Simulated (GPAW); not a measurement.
# InP (F-43m) in GPAW: notebook

The runs below take InP through relaxation of cell and atoms, single point, with PBEsol+D3(BJ)+ATM, PBEsol+D4, PBE, PBEsol.

Everything below comes from runs of GPAW 26.7.0. Logs are shortened: lines on timing, memory, paths and dates and some standing lists are left out, and cuts for length are marked. The log counts tension as positive stress, the text compression.

**Measured values to compare with.**

A printed reference work, data compilation reports, for a bulk crystal of InP at 1.6 K: band gap 1.4236 eV (direct).

How close the calculation comes is told below.

### 1 The structure

It takes space group F-43m (No. 216, cubic). The conventional cell has a = 5.861 Å, b = 5.861 Å, c = 5.861 Å, α = 90.00°, β = 90.00°, γ = 90.00°. In (site symmetry -43m) is surrounded by 4 P at 2.54 Å. P (site symmetry -43m) is surrounded by 4 In at 2.54 Å.

### 2 Relaxation of cell and atoms, PBEsol+D3(BJ)+ATM

run.py

```python
from ase import Atoms
from ase.calculators.mixing import SumCalculator
from ase.filters import FrechetCellFilter
from ase.io import write
from ase.optimize import BFGS
from dftd3.ase import DFTD3
from gpaw import GPAW, PW, setup_paths

setup_paths.insert(0, '.')

atoms = Atoms(['In', 'P'],
              cell=[[0.0, 2.9305, 2.9305],
                    [2.9305, 0.0, 2.9305],
                    [2.9305, 2.9305, 0.0]],
              scaled_positions=[[0.0, 0.0, 0.0],
                                [0.75, 0.75, 0.75]],
              pbc=True)

calc = GPAW(mode=PW(600),
            xc='PBEsol',
            kpts={'size': (8, 8, 8), 'gamma': True},
            occupations={'name': 'fermi-dirac', 'width': 0.05},
            nbands=18,
            convergence={'density': 1e-05, 'forces': 0.0001},
            maxiter=150,
            txt='gpaw.txt')
atoms.calc = SumCalculator([calc, DFTD3(damping='d3bj', params_tweaks=dict(method='pbesol', atm=True))])
opt = BFGS(FrechetCellFilter(atoms), trajectory='relax.traj', logfile='-')
done = opt.run(fmax=0.02, steps=60)
calc.write('gs.gpw')
write('result.traj', atoms)
print('Converged:', done)
print('Cell:', atoms.cell.cellpar().round(4))
print('Volume:', round(atoms.get_volume(), 4))
print(atoms.get_scaled_positions().round(5))
```

Potentials or basis: PAW data sets generated in the run's folder for this functional, pw.

Run with:

```sh
> gpaw-setup -f PBEsol In P
> OMP_NUM_THREADS=1 python run.py
```

gpaw.txt:

```text
__  _  _
 | _ |_)|_||  |
 |__||  | ||/\| - 26.7.0

Input parameters:
  mode=PW(ecut=600.0),
  convergence={'density': 1e-05, 'forces': 0.0001},
  kpts=MonkhorstPack(size=(8, 8, 8), gamma=True),
  maxiter=150,
  nbands=18,
  occupations=Occupations(name='fermi-dirac', width=0.05),
  xc=XC(name='PBEsol')

Diagonalizing LCAO Hamiltonian
Converting LCAO to pw mode

                     P

       In

Atoms  # Å, Bohr magnetons
|   | symbol |        x |        y |        z |    initial magnetic moments |
|---|--------|----------|----------|----------|-----------------------------|
| 0 |     In | 0.000000 | 0.000000 | 0.000000 | ( 0.0000,  0.0000,  0.0000) |
| 1 |      P | 4.395750 | 4.395750 | 4.395750 | ( 0.0000,  0.0000,  0.0000) |

Unit cell  # Å
| periodic |        x |        y |        z |  lengths |    angles |
|----------|----------|----------|----------|----------|-----------|
|      yes | 0.000000 | 2.930500 | 2.930500 | 4.144353 | 60.000000 |
|      yes | 2.930500 | 0.000000 | 2.930500 | 4.144353 | 60.000000 |
|      yes | 2.930500 | 2.930500 | 0.000000 | 4.144353 | 60.000000 |

Number of symmetries: 24
Symmetry operations  # r_c * U_cc + t_c -> r_c
|    | kind |            matrix            |
|----|------|------------------------------|
|  0 |  E   |  1, 0, 0,  0, 1, 0,  0, 0, 1 |
|  1 |  σ   |  1, 0, 0,  0, 0, 1,  0, 1, 0 |
|  2 |  σ   |  1, 0,-1,  0, 1,-1,  0, 0,-1 |
|  3 |  C3  |  1, 0,-1,  0, 0,-1,  0, 1,-1 |
|  4 |  C3  |  1,-1, 0,  0,-1, 1,  0,-1, 0 |
|  5 |  σ   |  1,-1, 0,  0,-1, 0,  0,-1, 1 |
|  6 |  σ   |  0, 1, 0,  1, 0, 0,  0, 0, 1 |
|  7 |  C3  |  0, 1, 0,  0, 0, 1,  1, 0, 0 |
|  8 |  C2  |  0, 1,-1,  1, 0,-1,  0, 0,-1 |
|  9 |  S4  |  0, 1,-1,  0, 0,-1,  1, 0,-1 |
| 10 |  C3  |  0, 0, 1,  1, 0, 0,  0, 1, 0 |
| 11 |  σ   |  0, 0, 1,  0, 1, 0,  1, 0, 0 |
| 12 |  S4  |  0, 0,-1,  1, 0,-1,  0, 1,-1 |
| 13 |  C3  |  0, 0,-1,  0, 1,-1,  1, 0,-1 |
| 14 |  S4  |  0,-1, 1,  1,-1, 0,  0,-1, 0 |
| 15 |  C2  |  0,-1, 1,  0,-1, 0,  1,-1, 0 |
| 16 |  C3  |  0,-1, 0,  1,-1, 0,  0,-1, 1 |
| 17 |  S4  |  0,-1, 0,  0,-1, 1,  1,-1, 0 |
| 18 |  S4  | -1, 1, 0, -1, 0, 1, -1, 0, 0 |
| 19 |  C3  | -1, 1, 0, -1, 0, 0, -1, 0, 1 |
| 20 |  C3  | -1, 0, 1, -1, 1, 0, -1, 0, 0 |
| 21 |  S4  | -1, 0, 1, -1, 0, 0, -1, 1, 0 |
| 22 |  σ   | -1, 0, 0, -1, 1, 0, -1, 0, 1 |
| 23 |  C2  | -1, 0, 0, -1, 0, 1, -1, 1, 0 |
[... 170 lines left out ...]
|          1 |        -9.256 |     2.000 |
|          2 |        -9.256 |     2.000 |
|          3 |        -9.099 |     2.000 |
|          4 |        -9.099 |     2.000 |
|          5 |        -6.732 |     2.000 |
[... 10 lines left out ...]
|         16 |        15.878 |     0.000 |
|         17 |        15.878 |     0.000 |

Gap: 0.611 eV
Transition (v -> c):
  (s=0, k=0, n=8, [0.00, 0.00, 0.00]) -> (s=0, k=0, n=9, [0.00, 0.00, 0.00])
No difference between direct/indirect transitions

Stress tensor  # eV/Ang^3
|         x |         y |         z |
|-----------|-----------|-----------|
| -0.002250 |  0.000000 | -0.000000 |
|  0.000000 | -0.002250 |  0.000000 |
| -0.000000 |  0.000000 | -0.002250 |

Forces  # eV/Ang
|        x |        y |       z |
|----------|----------|---------|
| -0.00000 | -0.00000 | 0.00000 |  # In   0
|  0.00000 |  0.00000 | 0.00000 |  # P    1

Interpolating wave functions to new cell

                     P

       In

Atoms  # Å, Bohr magnetons
|   | symbol |         x |         y |        z |    initial magnetic moments |
|---|--------|-----------|-----------|----------|-----------------------------|
| 0 |     In | -0.000000 | -0.000000 | 0.000000 | ( 0.0000,  0.0000,  0.0000) |
| 1 |      P |  4.389074 |  4.389074 | 4.389074 | ( 0.0000,  0.0000,  0.0000) |

Unit cell  # Å
| periodic |        x |         y |        z |  lengths |    angles |
|----------|----------|-----------|----------|----------|-----------|
|      yes | 0.000000 |  2.926050 | 2.926050 | 4.138059 | 60.000000 |
|      yes | 2.926050 | -0.000000 | 2.926050 | 4.138059 | 60.000000 |
|      yes | 2.926050 |  2.926050 | 0.000000 | 4.138059 | 60.000000 |

Number of symmetries: 24
Symmetry operations  # r_c * U_cc + t_c -> r_c
|    | kind |            matrix            |
|----|------|------------------------------|
|  0 |  E   |  1, 0, 0,  0, 1, 0,  0, 0, 1 |
|  1 |  σ   |  1, 0, 0,  0, 0, 1,  0, 1, 0 |
|  2 |  σ   |  1, 0,-1,  0, 1,-1,  0, 0,-1 |
|  3 |  C3  |  1, 0,-1,  0, 0,-1,  0, 1,-1 |
|  4 |  C3  |  1,-1, 0,  0,-1, 1,  0,-1, 0 |
|  5 |  σ   |  1,-1, 0,  0,-1, 0,  0,-1, 1 |
|  6 |  σ   |  0, 1, 0,  1, 0, 0,  0, 0, 1 |
|  7 |  C3  |  0, 1, 0,  0, 0, 1,  1, 0, 0 |
|  8 |  C2  |  0, 1,-1,  1, 0,-1,  0, 0,-1 |
|  9 |  S4  |  0, 1,-1,  0, 0,-1,  1, 0,-1 |
| 10 |  C3  |  0, 0, 1,  1, 0, 0,  0, 1, 0 |
| 11 |  σ   |  0, 0, 1,  0, 1, 0,  1, 0, 0 |
| 12 |  S4  |  0, 0,-1,  1, 0,-1,  0, 1,-1 |
| 13 |  C3  |  0, 0,-1,  0, 1,-1,  1, 0,-1 |
| 14 |  S4  |  0,-1, 1,  1,-1, 0,  0,-1, 0 |
| 15 |  C2  |  0,-1, 1,  0,-1, 0,  1,-1, 0 |
| 16 |  C3  |  0,-1, 0,  1,-1, 0,  0,-1, 1 |
| 17 |  S4  |  0,-1, 0,  0,-1, 1,  1,-1, 0 |
| 18 |  S4  | -1, 1, 0, -1, 0, 1, -1, 0, 0 |
| 19 |  C3  | -1, 1, 0, -1, 0, 0, -1, 0, 1 |
| 20 |  C3  | -1, 0, 1, -1, 1, 0, -1, 0, 0 |
| 21 |  S4  | -1, 0, 1, -1, 0, 0, -1, 1, 0 |
| 22 |  σ   | -1, 0, 0, -1, 1, 0, -1, 0, 1 |
| 23 |  C2  | -1, 0, 0, -1, 0, 1, -1, 1, 0 |
[... 168 lines left out ...]
|          1 |        -9.217 |     2.000 |
|          2 |        -9.217 |     2.000 |
|          3 |        -9.058 |     2.000 |
|          4 |        -9.058 |     2.000 |
|          5 |        -6.715 |     2.000 |
[... 10 lines left out ...]
|         16 |        15.937 |     0.000 |
|         17 |        15.937 |     0.000 |

Gap: 0.635 eV
Transition (v -> c):
  (s=0, k=0, n=8, [0.00, 0.00, 0.00]) -> (s=0, k=0, n=9, [0.00, 0.00, 0.00])
No difference between direct/indirect transitions

Stress tensor  # eV/Ang^3
|         x |         y |         z |
|-----------|-----------|-----------|
| -0.004247 |  0.000000 |  0.000000 |
|  0.000000 | -0.004247 |  0.000000 |
|  0.000000 |  0.000000 | -0.004247 |

Forces  # eV/Ang
|        x |        y |       z |
|----------|----------|---------|
| -0.00000 | -0.00000 | 0.00000 |  # In   0
| -0.00000 | -0.00000 | 0.00000 |  # P    1

Interpolating wave functions to new cell

                     P

       In

Atoms  # Å, Bohr magnetons
|   | symbol |         x |         y |        z |    initial magnetic moments |
|---|--------|-----------|-----------|----------|-----------------------------|
| 0 |     In | -0.000000 | -0.000000 | 0.000000 | ( 0.0000,  0.0000,  0.0000) |
| 1 |      P |  4.366682 |  4.366682 | 4.366682 | ( 0.0000,  0.0000,  0.0000) |

Unit cell  # Å
| periodic |         x |        y |         z |  lengths |    angles |
|----------|-----------|----------|-----------|----------|-----------|
|      yes | -0.000000 | 2.911121 |  2.911121 | 4.116947 | 60.000000 |
|      yes |  2.911121 | 0.000000 |  2.911121 | 4.116947 | 60.000000 |
|      yes |  2.911121 | 2.911121 | -0.000000 | 4.116947 | 60.000000 |

Number of symmetries: 24
Symmetry operations  # r_c * U_cc + t_c -> r_c
|    | kind |            matrix            |
|----|------|------------------------------|
|  0 |  E   |  1, 0, 0,  0, 1, 0,  0, 0, 1 |
|  1 |  σ   |  1, 0, 0,  0, 0, 1,  0, 1, 0 |
|  2 |  σ   |  1, 0,-1,  0, 1,-1,  0, 0,-1 |
|  3 |  C3  |  1, 0,-1,  0, 0,-1,  0, 1,-1 |
|  4 |  C3  |  1,-1, 0,  0,-1, 1,  0,-1, 0 |
|  5 |  σ   |  1,-1, 0,  0,-1, 0,  0,-1, 1 |
|  6 |  σ   |  0, 1, 0,  1, 0, 0,  0, 0, 1 |
|  7 |  C3  |  0, 1, 0,  0, 0, 1,  1, 0, 0 |
|  8 |  C2  |  0, 1,-1,  1, 0,-1,  0, 0,-1 |
|  9 |  S4  |  0, 1,-1,  0, 0,-1,  1, 0,-1 |
| 10 |  C3  |  0, 0, 1,  1, 0, 0,  0, 1, 0 |
| 11 |  σ   |  0, 0, 1,  0, 1, 0,  1, 0, 0 |
| 12 |  S4  |  0, 0,-1,  1, 0,-1,  0, 1,-1 |
| 13 |  C3  |  0, 0,-1,  0, 1,-1,  1, 0,-1 |
| 14 |  S4  |  0,-1, 1,  1,-1, 0,  0,-1, 0 |
| 15 |  C2  |  0,-1, 1,  0,-1, 0,  1,-1, 0 |
| 16 |  C3  |  0,-1, 0,  1,-1, 0,  0,-1, 1 |
| 17 |  S4  |  0,-1, 0,  0,-1, 1,  1,-1, 0 |
| 18 |  S4  | -1, 1, 0, -1, 0, 1, -1, 0, 0 |
| 19 |  C3  | -1, 1, 0, -1, 0, 0, -1, 0, 1 |
| 20 |  C3  | -1, 0, 1, -1, 1, 0, -1, 0, 0 |
| 21 |  S4  | -1, 0, 1, -1, 0, 0, -1, 1, 0 |
| 22 |  σ   | -1, 0, 0, -1, 1, 0, -1, 0, 1 |
| 23 |  C2  | -1, 0, 0, -1, 0, 1, -1, 1, 0 |
[... 169 lines left out ...]
|          1 |        -9.085 |     2.000 |
|          2 |        -9.085 |     2.000 |
|          3 |        -8.918 |     2.000 |
|          4 |        -8.918 |     2.000 |
|          5 |        -6.656 |     2.000 |
[... 10 lines left out ...]
|         16 |        16.137 |     0.000 |
|         17 |        16.137 |     0.000 |

Gap: 0.717 eV
Transition (v -> c):
  (s=0, k=0, n=8, [0.00, 0.00, 0.00]) -> (s=0, k=0, n=9, [0.00, 0.00, 0.00])
No difference between direct/indirect transitions

Stress tensor  # eV/Ang^3
|         x |         y |         z |
|-----------|-----------|-----------|
| -0.011274 |  0.000000 |  0.000000 |
|  0.000000 | -0.011274 |  0.000000 |
|  0.000000 |  0.000000 | -0.011274 |

Forces  # eV/Ang
|        x |        y |        z |
|----------|----------|----------|
|  0.00000 | -0.00000 |  0.00000 |  # In   0
| -0.00000 |  0.00000 | -0.00000 |  # P    1

# Writing to gs.gpw (mode='')
```

Run time: 51 s. Hardware: 1 thread of Intel Xeon Platinum 8488C (Sapphire Rapids), shared host; peak memory 0.2 GiB.

What came out:

```
Free energy                            : -9.9521 eV
Relaxed volume                         : 24.67 Å³/atom
Relaxed cell                           : a = 4.117 Å, b = 4.117 Å, c = 4.117 Å, α = 60.00°, β = 60.00°, γ = 60.00°
Space group after relaxing (to 0.05 Å) : F-43m (No. 216)
Energy gained by relaxing              : 2.0 meV/atom
Ionic steps                            : 3
Pressure after relaxing                : 0.0 GPa
Band gap on the k mesh                 : 0.72 eV, direct
Dispersion energy per atom             : -0.289 eV
```

The path:
```tsv
step	energy change (eV)	largest force (eV/Å)	pressure (GPa)	volume (Å³)
1	0.0000	0.0000	-1.35	50.33
2	-0.0017	0.0000	-1.05	50.10
3	-0.0039	0.0000	0.03	49.34
```

Final structure:
```
In P
1.0
     0.00000    2.91112    2.91112
     2.91112    0.00000    2.91112
     2.91112    2.91112    0.00000
In P
1 1
Direct
  0.00000 0.00000 0.00000
  0.75000 0.75000 0.75000
```

Caveat: the real-space grid changes only in steps as the cell moves; spin-orbit coupling is left out, which moves the levels of the heavy elements.

(Continued in part 2 of 2.)
